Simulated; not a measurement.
A relaxation computed with an electronic-structure code, from input to last step.

```yaml
crystal:
  lattice:
    - [3.0919365161, 5.3553911397, 5.0742922929]
    - [-6.1838730322, 0.0, 5.0742922929]
    - [3.0919365161, -5.3553911397, 5.0742922929]
  atoms:
    - { symbol: Si, position: [0.3060089884, 0.6393423217, 0.472675655], spin: 0.2 }
    - { symbol: Si, position: [0.6654267557, 0.998760089, 0.8320934224] }
    - { symbol: Si, position: [0.5024687848, 0.8337643509, 0.1721153213] }
    - { symbol: Si, position: [0.5004310176, 0.338781988, 0.6691354514] }
    - { symbol: Si, position: [0.3330060923, 0.1683519216, 1.0040091178] }
    - { symbol: Si, position: [0.6649142312, 0.4987189061, 0.3317772728] }
    - { symbol: Si, position: [1.0054486546, 0.8358021181, 0.6670976843] }
    - { symbol: Si, position: [0.8373424511, 0.6663394256, 1.0016852549] }
    - { symbol: Si, position: [0.1651106062, 0.9982475645, 0.3320522394] }
    - { symbol: Si, position: [0.8350185883, 0.1706757844, 0.499672759] }
    - { symbol: Si, position: [0.1653855728, 0.4984439395, 0.8315808978] }
    - { symbol: Si, position: [0.9994834997, 0.332816833, 0.1661501663] }
    - { symbol: Si, position: [0.5094593517, 0.6429043294, 0.8775854433], spin: 0.2 }
    - { symbol: Si, position: [0.8367361747, 1.0020248186, 0.1598032295] }
    - { symbol: Si, position: [0.7109187766, 0.8427926851, 0.4762376628], spin: 0.2 }
    - { symbol: Si, position: [0.6686914853, 0.3264698962, 1.0034028414] }
    - { symbol: Si, position: [0.4997244234, 0.1669138462, 0.3365631696] }
    - { symbol: Si, position: [0.8335805129, 0.5032298363, 0.6663910901] }
    - { symbol: Si, position: [0.169896503, 0.8330577567, 1.0002471795] }
    - { symbol: Si, position: [0.9981394372, 0.6636463923, 0.325035256] }
    - { symbol: Si, position: [0.3095709961, 1.0442521099, 0.6761260184], spin: 0.2 }
    - { symbol: Si, position: [0.9931365629, 0.170069508, 0.835358152] }
    - { symbol: Si, position: [0.3303130589, 0.4917019226, 0.1648061039] }
    - { symbol: Si, position: [0.1583685893, 0.3314727706, 0.4969797256] }
    - { symbol: Sn, position: [0.4569614214, 0.7902947547, 0.623628088], spin: 0.2 }
    - { symbol: C, position: [0.7905752886, 0.1239086219, 0.9572419553] }
    - { symbol: C, position: [0.6320475665, 0.9655442866, 0.2840134628] }
    - { symbol: C, position: [0.6322109533, 0.4506801294, 0.7987142332] }
    - { symbol: C, position: [0.4593883277, 0.2886541638, 0.1280574949] }
    - { symbol: C, position: [0.7989224218, 0.6189460426, 0.4516038567] }
    - { symbol: C, position: [0.1173467961, 0.9653808999, 0.7988776199] }
    - { symbol: C, position: [0.9613908282, 0.7927216611, 0.1219874971] }
    - { symbol: C, position: [0.2849371901, 0.1322557551, 0.4522793759] }
    - { symbol: C, position: [0.9553208304, 0.2947241615, 0.6260549944] }
    - { symbol: C, position: [0.2856127092, 0.6182705234, 0.9655890885] }
    - { symbol: C, position: [0.124258409, 0.4575917423, 0.2909250757] }
    - { symbol: C, position: [0.2848729413, 0.4468229486, 0.6238014868] }
    - { symbol: C, position: [0.6314560373, 0.7925613222, 0.9701098843] }
    - { symbol: C, position: [0.4571348201, 0.6182062746, 0.2801562819] }
    - { symbol: C, position: [0.4592279889, 0.1367765509, 0.798122704] }
    - { symbol: C, position: [0.2945284056, 0.9578104783, 0.1259474326] }
    - { symbol: C, position: [0.624477145, 0.2926140993, 0.4611950723] }
    - { symbol: C, position: [0.959280766, 0.6278617389, 0.7911438116] }
    - { symbol: C, position: [0.7923057219, 0.4571153963, 0.125114088] }
    - { symbol: C, position: [0.1134896153, 0.7904681535, 0.4515396079] }
    - { symbol: C, position: [0.8034432176, 0.9647893707, 0.6258946556] }
    - { symbol: C, position: [0.123782063, 0.2917807547, 0.9589723885] }
    - { symbol: C, position: [0.9584474213, 0.1256390552, 0.2904487296] }
  host:
    lattice:
      - [3.0919365161, 0.0, 0.0]
      - [-1.545968258, 2.6776955698, 0.0]
      - [0.0, 0.0, 5.0742922929]
    atoms:
      - { symbol: Si, position: [0.3333333333, 0.6666666667, 0.4995817072] }
      - { symbol: Si, position: [0.6666666667, 0.3333333333, 0.9995817072] }
      - { symbol: C, position: [0.3333333333, 0.6666666667, 0.8754182928] }
      - { symbol: C, position: [0.6666666667, 0.3333333333, 0.3754182928] }
total_charge: 1
basis:
  ecutwfc: 420
  xc_grid: 2
kpoints:
  mp_grid: { grid: [2, 2, 2], shift: [0.5, 0.5, 0.5] }
hamiltonian:
  xc: pbe
scf:
  occupations: { method: gaussian, width: 0.01 }
output:
  forces: true
  stress: false
  eigenvalues: true
  populations: true
  charged_corrections:
    defect_position: [0.45847276, 0.7918061, 0.62513943]
    epsilon: [[10.2148, 0.0, 0.0], [0.0, 10.2148, 0.0], [0.0, 0.0, 11.3838]]
  write_density: true
  write_potential: true
  elf: true
  volumetric_format: npy
magnetization:
  spin_polarized: true
relax:
  adjacent_minimum: "off"
  f_tol: 0.025
  max_steps: 45
```

```bash
dft run input.yaml --threads 4 --pin off --max-ram 6144MiB --backend cpu --events-out ev --progress --plain --runs-dir out
```

These are results of DFT PBE, scalar-relativistic, plane waves, PAW, not measurements.

The cell holds a point defect: Sn on a C site (b), charge +1.

Of 4 frames 4 are shown, positions in Å and forces in eV/Å; the SCF threshold varies from step to step.

```xyz
48
Lattice="3.0919 5.3554 5.0743 -6.1839 0.0000 5.0743 3.0919 -5.3554 5.0743" Properties=species:S:1:pos:R:3:forces:R:3 pbc="T T T" step=1 free_energy_over_end_meV_per_atom=2.15
Si   -1.5460   -0.8926    7.1955    0.0000    0.0000   -0.4622
Si   -1.5460   -0.8926   12.6669    0.0000    0.0000    0.1595
Si   -3.0701    1.7692    7.6538   -0.1274   -0.1075   -0.1518
Si    1.5212   -0.9035    7.6538   -0.0294    0.1641   -0.1518
Si    3.0929   -3.5935    7.6387    0.0513   -0.1874   -0.0259
Si   -0.0023    1.7841    7.5881    0.0852    0.0625   -0.1855
Si    0.0029    1.8120   12.7281    0.1568   -0.0566   -0.1518
Si    1.5656   -0.8801   12.7130    0.1367    0.1381   -0.0259
Si   -4.6358   -0.8940    7.5881   -0.0967    0.0425   -0.1855
Si    3.0713    1.7959    7.6387   -0.1879    0.0493   -0.0259
Si    0.0002   -3.5677    7.5881    0.0115   -0.1050   -0.1855
Si    1.5460    4.4628    7.6036    0.0000    0.0000   -0.1338
Si    0.3130   -1.9715   10.3006    0.7410   -0.4437    0.4962
Si   -3.1152    3.6252   10.1413    0.1532    0.1594    0.2635
Si   -1.5411    1.2568   10.3006    0.0138    0.8636    0.4962
Si    3.1512   -1.7925   10.1413    0.0614   -0.2124    0.2635
Si    1.5536    0.8738    5.0905   -0.1559    0.0973    0.1570
Si    1.5259    0.8954   10.1648    0.1622    0.0863    0.1570
Si   -1.5335   -4.4469   10.1648   -0.0063   -0.1836    0.1570
Si   -0.0127    3.6047   10.0817   -0.1028    0.1573    0.1029
Si   -3.4098   -1.9630   10.3006   -0.7548   -0.4198    0.4962
Si    4.6019    0.8450   10.1413   -0.2146    0.0530    0.2635
Si   -1.5097    0.8864    5.0074    0.1876    0.0104    0.1029
Si   -0.0235   -1.8134    5.0074   -0.0848   -0.1677    0.1029
Sn   -1.5460   -0.8926    9.4934    0.0000    0.0000   -0.5011
C     4.6379   -0.8926    9.4977    0.0000    0.0000   -0.1804
C    -3.1384    1.8639    9.5478    0.1993   -0.4605   -0.1084
C     1.6374   -0.8917    9.5478   -0.4984    0.0576   -0.1084
C     0.0313    1.7744    4.4456   -0.0234    0.0516   -0.0335
C     0.0391    1.8600    9.4862   -0.2002   -0.4829   -0.0536
C    -3.1369   -3.6499    9.5478    0.2991    0.4028   -0.1084
C    -1.5524    4.4953    9.5199   -0.0330   -0.0460   -0.0335
C     1.4616   -0.8962    4.4120    0.5183    0.0680   -0.0536
C     3.0670    1.7633    9.5199    0.0564   -0.0056   -0.0335
C     0.0453   -3.6415    9.4862   -0.3181    0.4148   -0.0536
C    -1.5460   -0.8926    4.4287    0.0000    0.0000   -0.0186
C     0.0465   -1.8151    6.8782   -0.0095    0.0190    0.1780
C     0.0508   -1.8136   12.1485   -0.1258    0.0603   -0.2826
C    -1.5433    0.9478    6.8782   -0.0117   -0.0177    0.1780
C     3.0418   -1.8149    7.0742    0.1152    0.0788   -0.2826
C    -4.6229    0.9028    6.9938    0.0331    0.0340    0.0233
C     1.5473    0.8744    6.9938    0.0129   -0.0457    0.0233
C     1.5296    0.9004   12.0681   -0.0460    0.0117    0.0233
C     0.0099    3.5731    6.9748   -0.0360   -0.0102   -0.0006
C    -3.1411   -1.8104    6.8782    0.0212   -0.0013    0.1780
C    -1.5467    0.9508   12.1485    0.0107   -0.1391   -0.2826
C     1.5435   -4.4728    6.9748    0.0091    0.0363   -0.0006
C     3.0846    3.5774    6.9748    0.0269   -0.0261   -0.0006
48
Lattice="3.0919 5.3554 5.0743 -6.1839 0.0000 5.0743 3.0919 -5.3554 5.0743" Properties=species:S:1:pos:R:3:forces:R:3 pbc="T T T" step=2 free_energy_over_end_meV_per_atom=0.23
Si   -1.5460   -0.8926    7.1650    0.0000    0.0000    0.0027
Si   -1.5460   -0.8926   12.6763    0.0000    0.0000    0.0093
Si   -3.0746    1.7668    7.6495   -0.0138   -0.0749   -0.0043
Si    1.5214   -0.8984    7.6495   -0.0580    0.0495   -0.0043
Si    3.0954   -3.5963    7.6398    0.0048   -0.0723    0.0225
Si   -0.0025    1.7855    7.5822    0.0059   -0.0001   -0.0280
Si    0.0072    1.8094   12.7238    0.0718    0.0255   -0.0043
Si    1.5668   -0.8766   12.7141    0.0602    0.0403    0.0225
Si   -4.6370   -0.8949    7.5822   -0.0029    0.0051   -0.0280
Si    3.0677    1.7951    7.6398   -0.0650    0.0320    0.0225
Si    0.0016   -3.5683    7.5822   -0.0030   -0.0050   -0.0280
Si    1.5460    4.4628    7.6002    0.0000    0.0000   -0.0497
Si    0.3357   -1.9847   10.3179   -0.0096   -0.0043    0.1255
Si   -3.1143    3.6194   10.1468    0.0437    0.1159    0.0852
Si   -1.5410    1.2831   10.3179    0.0086   -0.0062    0.1255
Si    3.1457   -1.7904   10.1468    0.0785   -0.0958    0.0852
Si    1.5462    0.8786    5.0935    0.0001    0.0130    0.0439
Si    1.5338    0.8993   10.1678    0.0113   -0.0066    0.0439
Si   -1.5340   -4.4556   10.1678   -0.0113   -0.0065    0.0439
Si   -0.0134    3.5984   10.0794   -0.0643    0.0927    0.0289
Si   -3.4326   -1.9761   10.3179    0.0011    0.0105    0.1255
Si    4.6065    0.8487   10.1468   -0.1222   -0.0201    0.0852
Si   -1.5149    0.8901    5.0051    0.1125    0.0094    0.0289
Si   -0.0177   -1.8108    5.0051   -0.0481   -0.1021    0.0289
Sn   -1.5460   -0.8926    9.4734    0.0000    0.0000   -0.0073
C     4.6379   -0.8926    9.5042    0.0000    0.0000   -0.1206
C    -3.1371    1.8530    9.5449    0.0705   -0.1974   -0.0284
C     1.6273   -0.8874    9.5449   -0.2062    0.0377   -0.0284
C     0.0259    1.7793    4.4457    0.0273   -0.0127   -0.0129
C     0.0372    1.8468    9.4828   -0.0740   -0.1905   -0.0175
C    -3.1282   -3.6433    9.5449    0.1357    0.1598   -0.0284
C    -1.5539    4.4881    9.5200   -0.0026    0.0300   -0.0129
C     1.4739   -0.8912    4.4086    0.2019    0.0312   -0.0175
C     3.0740    1.7656    9.5200   -0.0247   -0.0172   -0.0129
C     0.0348   -3.6333    9.4828   -0.1280    0.1593   -0.0175
C    -1.5460   -0.8926    4.4269    0.0000    0.0000    0.0241
C     0.0499   -1.8146    6.8768    0.0261    0.0051    0.0351
C     0.0489   -1.8116   12.1528   -0.0754    0.0245   -0.1886
C    -1.5454    0.9505    6.8768   -0.0175    0.0201    0.0351
C     3.0446   -1.8142    7.0785    0.0589    0.0531   -0.1886
C    -4.6239    0.9008    6.9935    0.0136    0.0168    0.0058
C     1.5461    0.8763    6.9935    0.0078   -0.0202    0.0058
C     1.5319    0.9006   12.0678   -0.0214    0.0033    0.0058
C     0.0076    3.5751    6.9771   -0.0198   -0.0132   -0.0199
C    -3.1424   -1.8136    6.8768   -0.0087   -0.0252    0.0351
C    -1.5475    0.9481   12.1528    0.0165   -0.0776   -0.1886
C     1.5463   -4.4718    6.9771   -0.0016    0.0237   -0.0199
C     3.0840    3.5744    6.9771    0.0213   -0.0105   -0.0199
48
Lattice="3.0919 5.3554 5.0743 -6.1839 0.0000 5.0743 3.0919 -5.3554 5.0743" Properties=species:S:1:pos:R:3:forces:R:3 pbc="T T T" step=3 free_energy_over_end_meV_per_atom=0.01
Si   -1.5460   -0.8926    7.1620    0.0000    0.0000    0.0200
Si   -1.5460   -0.8926   12.6745    0.0000    0.0000    0.0114
Si   -3.0748    1.7645    7.6496    0.0086   -0.0215    0.0223
Si    1.5195   -0.8971    7.6496   -0.0229    0.0033    0.0223
Si    3.0962   -3.5969    7.6398    0.0018   -0.0174    0.0191
Si   -0.0035    1.7841    7.5813   -0.0063   -0.0049    0.0138
Si    0.0093    1.8103   12.7239    0.0143    0.0181    0.0223
Si    1.5669   -0.8755   12.7141    0.0141    0.0102    0.0191
Si   -4.6353   -0.8950    7.5813    0.0074   -0.0030    0.0138
Si    3.0667    1.7947    7.6398   -0.0159    0.0071    0.0191
Si    0.0008   -3.5668    7.5813   -0.0011    0.0080    0.0138
Si    1.5460    4.4628    7.5979    0.0000    0.0000    0.0062
Si    0.3327   -1.9838   10.3230   -0.0218    0.0100    0.0260
Si   -3.1125    3.6201   10.1473    0.0070    0.0341    0.0155
Si   -1.5403    1.2800   10.3230    0.0022   -0.0239    0.0260
Si    3.1454   -1.7922   10.1473    0.0260   -0.0231    0.0155
Si    1.5489    0.8776    5.0962    0.0000   -0.0001   -0.0053
Si    1.5315    0.8975   10.1705   -0.0001    0.0000   -0.0053
Si   -1.5345   -4.4528   10.1705    0.0001    0.0000   -0.0053
Si   -0.0166    3.5974   10.0785   -0.0046    0.0326    0.0099
Si   -3.4303   -1.9740   10.3230    0.0196    0.0139    0.0260
Si    4.6050    0.8499   10.1473   -0.0330   -0.0110    0.0155
Si   -1.5142    0.8933    5.0042    0.0305   -0.0123    0.0099
Si   -0.0152   -1.8131    5.0042   -0.0259   -0.0202    0.0099
Sn   -1.5460   -0.8926    9.4704    0.0000    0.0000   -0.0281
C     4.6379   -0.8926    9.5002    0.0000    0.0000   -0.0248
C    -3.1322    1.8455    9.5456    0.0087   -0.0225   -0.0120
C     1.6184   -0.8879    9.5456   -0.0238    0.0037   -0.0120
C     0.0294    1.7779    4.4454   -0.0067    0.0014   -0.0086
C     0.0327    1.8384    9.4828   -0.0096   -0.0169   -0.0059
C    -3.1241   -3.6353    9.5456    0.0151    0.0188   -0.0120
C    -1.5545    4.4919    9.5197    0.0022   -0.0065   -0.0086
C     1.4834   -0.8909    4.4085    0.0194    0.0001   -0.0059
C     3.0710    1.7632    9.5197    0.0046    0.0052   -0.0086
C     0.0298   -3.6253    9.4828   -0.0098    0.0168   -0.0059
C    -1.5460   -0.8926    4.4274    0.0000    0.0000   -0.0065
C     0.0508   -1.8140    6.8765    0.0130    0.0014   -0.0105
C     0.0458   -1.8113   12.1501   -0.0121    0.0022   -0.0401
C    -1.5464    0.9510    6.8765   -0.0077    0.0105   -0.0105
C     3.0464   -1.8117    7.0758    0.0080    0.0094   -0.0401
C    -4.6234    0.9008    6.9947   -0.0034    0.0003   -0.0103
C     1.5458    0.8759    6.9947    0.0019    0.0028   -0.0103
C     1.5316    0.9010   12.0690    0.0015   -0.0031   -0.0103
C     0.0065    3.5740    6.9766   -0.0015    0.0018   -0.0066
C    -3.1424   -1.8147    6.8765   -0.0052   -0.0120   -0.0105
C    -1.5462    0.9453   12.1501    0.0041   -0.0116   -0.0401
C     1.5459   -4.4703    6.9766    0.0023    0.0004   -0.0066
C     3.0855    3.5741    6.9766   -0.0008   -0.0022   -0.0066
48
Lattice="3.0919 5.3554 5.0743 -6.1839 0.0000 5.0743 3.0919 -5.3554 5.0743" Properties=species:S:1:pos:R:3:forces:R:3 pbc="T T T" step=4 free_energy_over_end_meV_per_atom=0.00
Si   -1.5460   -0.8926    7.1604    0.0000    0.0000   -0.0059
Si   -1.5460   -0.8926   12.6746    0.0000    0.0000   -0.0034
Si   -3.0742    1.7634    7.6508   -0.0058    0.0034   -0.0025
Si    1.5183   -0.8971    7.6508    0.0058    0.0033   -0.0025
Si    3.0966   -3.5975    7.6399    0.0027    0.0030   -0.0061
Si   -0.0044    1.7838    7.5824    0.0066   -0.0007   -0.0014
Si    0.0099    1.8114   12.7251    0.0000   -0.0067   -0.0025
Si    1.5672   -0.8749   12.7142   -0.0040    0.0009   -0.0061
Si   -4.6346   -0.8957    7.5824   -0.0027    0.0060   -0.0014
Si    3.0660    1.7947    7.6399    0.0013   -0.0039   -0.0061
Si    0.0010   -3.5658    7.5824   -0.0039   -0.0053   -0.0014
Si    1.5460    4.4628    7.5982    0.0000    0.0000   -0.0063
Si    0.3307   -1.9830   10.3247   -0.0030    0.0024   -0.0068
Si   -3.1117    3.6219   10.1478   -0.0032   -0.0067   -0.0005
Si   -1.5400    1.2779   10.3247   -0.0006   -0.0038   -0.0068
Si    3.1465   -1.7938   10.1478   -0.0042    0.0062   -0.0005
Si    1.5495    0.8772    5.0958    0.0018   -0.0013    0.0008
Si    1.5309    0.8972   10.1701   -0.0021   -0.0009    0.0008
Si   -1.5344   -4.4521   10.1701    0.0002    0.0022    0.0008
Si   -0.0173    3.5989   10.0783   -0.0015   -0.0070    0.0016
Si   -3.4286   -1.9726   10.3247    0.0035    0.0014   -0.0068
Si    4.6031    0.8496   10.1478    0.0074    0.0006   -0.0005
Si   -1.5125    0.8932    5.0040   -0.0053    0.0048    0.0016
Si   -0.0162   -1.8144    5.0040    0.0068    0.0022    0.0016
Sn   -1.5460   -0.8926    9.4667    0.0000    0.0000    0.0101
C     4.6379   -0.8926    9.4990    0.0000    0.0000    0.0103
C    -3.1310    1.8451    9.5461    0.0014   -0.0042    0.0015
C     1.6174   -0.8887    9.5461   -0.0043    0.0009    0.0015
C     0.0302    1.7775    4.4445   -0.0017   -0.0020    0.0037
C     0.0316    1.8383    9.4832   -0.0006   -0.0027    0.0001
C    -3.1244   -3.6341    9.5461    0.0029    0.0033    0.0015
C    -1.5545    4.4928    9.5188    0.0025   -0.0005    0.0037
C     1.4842   -0.8918    4.4089    0.0026    0.0008    0.0001
C     3.0703    1.7628    9.5188   -0.0009    0.0024    0.0037
C     0.0302   -3.6242    9.4832   -0.0020    0.0019    0.0001
C    -1.5460   -0.8926    4.4270    0.0000    0.0000    0.0036
C     0.0514   -1.8141    6.8755   -0.0031    0.0011   -0.0005
C     0.0450   -1.8115   12.1495    0.0038    0.0008    0.0047
C    -1.5466    0.9516    6.8755    0.0006   -0.0033   -0.0005
C     3.0466   -1.8109    7.0752   -0.0012   -0.0037    0.0047
C    -4.6231    0.9002    6.9944    0.0002   -0.0008    0.0026
C     1.5452    0.8759    6.9944   -0.0008    0.0002    0.0026
C     1.5320    0.9016   12.0687    0.0006    0.0006    0.0026
C     0.0066    3.5737    6.9767    0.0001    0.0007    0.0001
C    -3.1427   -1.8151    6.8755    0.0025    0.0022   -0.0005
C    -1.5457    0.9447   12.1495   -0.0026    0.0029    0.0047
C     1.5456   -4.4703    6.9767    0.0006   -0.0004    0.0001
C     3.0857    3.5743    6.9767   -0.0007   -0.0003    0.0001
```

Time: 82 s on 4 threads of Arm Neoverse V1 (shared host), peak memory 1.6 GiB.

The relaxation kept the symmetry at the defect while a level is partly filled, so a distortion that splits the level (Jahn–Teller) was held off and may lie lower. The cell is also small for a charged defect.